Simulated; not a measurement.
HfPt: vacancy hop by nudged elastic band

Run with:

```bash
dft run input.yaml --threads 4 --pin off --max-ram 8192MiB --backend cpu --events-out ev --progress --plain --runs-dir out
```

input.yaml:

```yaml
crystal:
  lattice:
    - [6.471818, 0.0, 0.0]
    - [0.0, 6.471818, 0.0]
    - [0.0, 0.0, 6.471818]
  atoms:
    - { symbol: Hf, position: [-0.00115969, -0.00156128, -0.00245493] }
    - { symbol: Pt, position: [0.24721783, 0.25321858, 0.2481603] }
    - { symbol: Hf, position: [-0.00166799, -8.61e-05, 0.49685474] }
    - { symbol: Pt, position: [0.24853333, 0.24825209, 0.75128444] }
    - { symbol: Hf, position: [0.00366574, 0.49971502, -0.00573873] }
    - { symbol: Pt, position: [0.25013795, 0.7487756, 0.25387111] }
    - { symbol: Hf, position: [-0.00197845, 0.49796487, 0.49677425] }
    - { symbol: Pt, position: [0.24750877, 0.74573703, 0.7427681] }
    - { symbol: Hf, position: [0.50108276, -0.0003159, 0.00541291] }
    - { symbol: Pt, position: [0.74444978, 0.25046766, 0.24904547] }
    - { symbol: Hf, position: [0.49810396, 0.00025659, 0.49822268] }
    - { symbol: Pt, position: [0.74122088, 0.25204134, 0.75040609] }
    - { symbol: Pt, position: [0.7472519, 0.74929439, 0.25027181] }
    - { symbol: Hf, position: [0.49897095, 0.49867183, 0.49988962] }
    - { symbol: Pt, position: [0.75170103, 0.74497646, 0.75303213] }
kpoints:
  mp_grid: { grid: [2, 2, 2] }
magnetization:
  spin_polarized: false
scf:
  occupations: { method: gaussian, width: 0.1 }
hamiltonian:
  pseudopotentials: { kind: paw }
  xc: pbe
basis:
  ecutwfc: 420
neb:
  images: 3
  relax_end_points: true
  climbing: true
  f_tol: 0.05
  max_iterations: 40
  order_check: false
  final_atoms:
    - { symbol: Hf, position: [-0.00115969, -0.00156128, -0.00245493] }
    - { symbol: Pt, position: [0.24721783, 0.25321858, 0.2481603] }
    - { symbol: Hf, position: [-0.00166799, -8.61e-05, 0.49685474] }
    - { symbol: Pt, position: [0.24853333, 0.24825209, 0.75128444] }
    - { symbol: Hf, position: [0.00366574, 0.49971502, -0.00573873] }
    - { symbol: Pt, position: [0.25013795, 0.7487756, 0.25387111] }
    - { symbol: Hf, position: [-0.00197845, 0.49796487, 0.49677425] }
    - { symbol: Pt, position: [0.24750877, 0.74573703, 0.7427681] }
    - { symbol: Hf, position: [0.50331732, -0.49503173, 0.00061804] }
    - { symbol: Pt, position: [0.74444978, 0.25046766, 0.24904547] }
    - { symbol: Hf, position: [0.49810396, 0.00025659, 0.49822268] }
    - { symbol: Pt, position: [0.74122088, 0.25204134, 0.75040609] }
    - { symbol: Pt, position: [0.7472519, 0.74929439, 0.25027181] }
    - { symbol: Hf, position: [0.49897095, 0.49867183, 0.49988962] }
    - { symbol: Pt, position: [0.75170103, 0.74497646, 0.75303213] }
```

Origin of the cell: a database entry, scaled a little.

The cell is 2×2×2 cells of HfPt with one Hf taken out; atom 9 (Hf) hops into the empty site, 3.20 Å away before the end points are relaxed. All atoms were shaken by about 0.02 Å first.

Output (shortened):

```
Warning: neb: disabling space-group detection — the band's intermediate images generally break the endpoint symmetry, so no spatial operation reduces the k-mesh or symmetrises the density, ex […]
Pseudopotentials: kind: paw
Pseudopotential: Hf, paw, valence charge 26, recommended cutoff 420 eV (normal), Hf.paw
Pseudopotential: Pt, paw, valence charge 18, recommended cutoff 420 eV (normal), Pt.paw
Functional definition: PBE
  exchange = pbe_x(kappa = kappa, mu = beta*pi^2/3)
  correlation = pbe_c(beta = beta)
parallel-image band execution: 3 concurrent image workers
NEB image 0
Crystal: 15 atoms, lattice volume = 271.068 Å³
Basis set: ecut = 420 eV, 5257 PW (Γ), exchange–correlation on 90×90×90 points (8 copies of the dense FFT grid, shifted against one another)
Bands: 196, of which v1, the nominal top of the filled ones, is band 163 counted from 1 (162 counted from 0)
[… 6 lines left out …]
Initial density: superposition of atomic densities (neutral atoms: chi_scale 0, normalization atom), corrected by the library's trained network
Functional: x = pbe(κ = 0.804, μ = 0.219515), c = pbe(β = 0.066725)
SCF iter   1: F=—  HF=-210247.930862 eV  Δρ=4.98e-3  dr2=7.46e-2  defer=26
SCF iter   2: F=—  HF=-210247.926297 eV  Δρ=1.94e-3  dr2=2.91e-2  defer=45
SCF iter   3: F=—  HF=-210247.922905 eV  Δρ=9.10e-4  dr2=8.39e-3  defer=45
[… 3 lines left out …]
SCF iter   7: F=—  HF=-210247.921063 eV  Δρ=2.13e-5  dr2=2.12e-6  defer=42
SCF iter   8: F=—  HF=-210247.921064 eV  Δρ=7.70e-6  dr2=2.96e-7  defer=42
SCF iter   9: F=-210247.921064 eV  HF=-210247.921064 eV  Δρ=3.07e-6  dr2=3.69e-8
NEB iter   1: max|band force component| = 5.825e0 eV/Å  barrier→ = 7.2774 eV  barrier← = 7.2773 eV  Δτ_max = 0.2000 Å  (49 SCF iters)
NEB iter   2: max|band force component| = 3.666e0 eV/Å  barrier→ = 3.4857 eV  barrier← = 3.4857 eV  Δτ_max = 0.1554 Å  (36 SCF iters)
NEB iter   3: max|band force component| = 6.876e-1 eV/Å  barrier→ = 1.5707 eV  barrier← = 1.5706 eV  Δτ_max = 0.0537 Å  (33 SCF iters)
NEB iter   4: max|band force component| = 3.545e-1 eV/Å  barrier→ = 1.3845 eV  barrier← = 1.3845 eV  CI = image 2  Δτ_max = 0.0249 Å  (32 SCF iters)
NEB iter   5: max|band force component| = 7.287e-2 eV/Å  barrier→ = 1.3709 eV  barrier← = 1.3709 eV  CI = image 2  Δτ_max = 0.0044 Å  (30 SCF iters)
NEB iter   6: max|band force component| = 2.502e-2 eV/Å  barrier→ = 1.3699 eV  barrier← = 1.3699 eV  CI = image 2  Δτ_max = 0.0000 Å  (22 SCF iters)
--- NEB band (5 images, 6 band iterations, 202 SCF iterations, 57 more in tests of the images' electronic states and relaxations of end points) ---
  forward barrier  = 1.369898 eV
  backward barrier = 1.369871 eV
  lagrangian_above_aufbau_ev (what the smearing adds, to first order; not taken off the barriers): saddle image -0.024423 eV, end points -0.020892 and -0.020883 eV
  climbing image's point = of an order that was not read
  energies are F+E_penalty+E_count in eV, relative to image 0
  image     s (Å)  Δ vs image 0  max|band force component| (eV/Å)
      0    0.0000      0.000000                                 —
      1    0.9544      0.423404                          2.502e-2
  *   2    1.9088      1.369898                          1.318e-2
      3    2.8593      0.429445                          2.464e-2
      4    3.8098      0.000027                                 —
```

The converged band:

```
image  path over all atoms (Å)  ΔF (eV)  Hf x      y  z (Å)
    0                     0.00    0.000  3.22  -0.01  -0.01
    1                     0.95    0.423  3.23  -0.67  -0.01
    2                     1.91    1.370  3.22  -1.62  -0.01
    3                     2.86    0.429  3.23  -2.57  -0.01
    4                     3.81    0.000  3.23  -3.23  -0.01
```

Relaxed start, forces in eV/Å:

```xyz
15
Lattice="6.472 0.000 0.000 0.000 6.472 0.000 0.000 0.000 6.472" Properties=species:S:1:pos:R:3:forces:R:3 pbc="T T T" image=0
Hf   -0.012   -0.005   -0.007    0.000    0.000    0.001
Pt    1.666    1.669    1.562   -0.001   -0.001    0.003
Hf   -0.012   -0.004    3.231    0.000    0.000    0.000
Pt    1.663    1.665    4.910   -0.003   -0.002   -0.002
Hf   -0.007    3.231   -0.005   -0.001    0.000    0.000
Pt    1.657    4.798    1.555   -0.001    0.001    0.000
Hf   -0.012    3.227    3.231    0.000    0.001    0.000
Pt    1.664    4.791    4.895   -0.001    0.001   -0.001
Hf    3.225   -0.010   -0.005    0.000    0.001    0.000
Pt    4.788    1.667    1.548    0.002   -0.002    0.002
Hf    3.228   -0.005    3.231   -0.001    0.000    0.000
Pt    4.781    1.674    4.903    0.002   -0.002   -0.003
Pt    4.787    4.789    1.562    0.001    0.001    0.002
Hf    3.225    3.231    3.229    0.000    0.000    0.001
Pt    4.791    4.793    4.910    0.002    0.003   -0.002
```

Highest image (2), forces in eV/Å:

```xyz
15
Lattice="6.472 0.000 0.000 0.000 6.472 0.000 0.000 0.000 6.472" Properties=species:S:1:pos:R:3:forces:R:3 pbc="T T T" image=2
Hf   -0.010    0.022   -0.007    0.003   -0.005    0.001
Pt    1.802    1.615    1.426    0.001    0.000   -0.006
Hf   -0.011    0.240    3.230    0.010    0.005   -0.001
Pt    1.794    1.612    5.042    0.002    0.002    0.003
Hf   -0.010    3.205   -0.006    0.003    0.004    0.002
Pt    1.397    4.850    1.818    0.004   -0.002   -0.013
Hf   -0.011    2.988    3.230    0.010   -0.004   -0.002
Pt    1.403    4.849    4.636    0.007    0.000    0.013
Hf    3.225   -1.622   -0.006    0.003    0.001    0.000
Pt    4.657    1.611    1.416   -0.005    0.002    0.003
Hf    3.226    0.022    3.230   -0.008   -0.006   -0.001
Pt    4.649    1.616    5.035   -0.001    0.000    0.001
Pt    5.049    4.849    1.822   -0.013    0.000   -0.003
Hf    3.226    3.205    3.229   -0.009    0.005    0.000
Pt    5.054    4.850    4.643   -0.007   -0.001    0.005
```

Relaxed end, forces in eV/Å:

```xyz
15
Lattice="6.472 0.000 0.000 0.000 6.472 0.000 0.000 0.000 6.472" Properties=species:S:1:pos:R:3:forces:R:3 pbc="T T T" image=4
Hf   -0.006   -0.004   -0.007   -0.002    0.000    0.000
Pt    1.672    1.561    1.557    0.000    0.000    0.001
Hf   -0.011    0.003    3.228    0.001   -0.002    0.001
Pt    1.662    1.559    4.907   -0.001    0.000    0.000
Hf   -0.011    3.231   -0.007    0.000    0.002   -0.001
Pt    1.655    4.905    1.557    0.001    0.001   -0.001
Hf   -0.011    3.231    3.228    0.001    0.001    0.000
Pt    1.664    4.902    4.893    0.001    0.001    0.001
Hf    3.226   -3.231   -0.007    0.000   -0.003    0.000
Pt    4.789    1.555    1.546    0.001    0.000    0.001
Hf    3.226   -0.004    3.229    0.000    0.000    0.000
Pt    4.780    1.558    4.904    0.000    0.001   -0.002
Pt    4.787    4.906    1.560   -0.001    0.000    0.000
Hf    3.229    3.231    3.228   -0.001    0.001    0.001
Pt    4.797    4.908    4.904    0.000    0.000    0.001
```

Barrier of this path: 1.37 eV forwards, 1.37 eV backwards, after 6 band iterations.

Caveats: no moments, though an odd count or open d shells may carry them; no spin-orbit coupling, though heavy elements are present; the k mesh is coarse if the cell is a metal; a small cell with a neutral vacancy and no spin, whose shape can make like sites unlike; the cell is held at a rescaled volume, and strain moves barriers; the hop was drawn among near neighbours and need not be the easiest path; few images and a loose tolerance, and neither the top nor the ends were tested for their order.

It ran for 2.2 min on 4 threads of Intel(R) Xeon(R) 6975P-C (Granite Rapids), with other jobs on the host, peak memory 2.1 GiB, from the program's own first density.
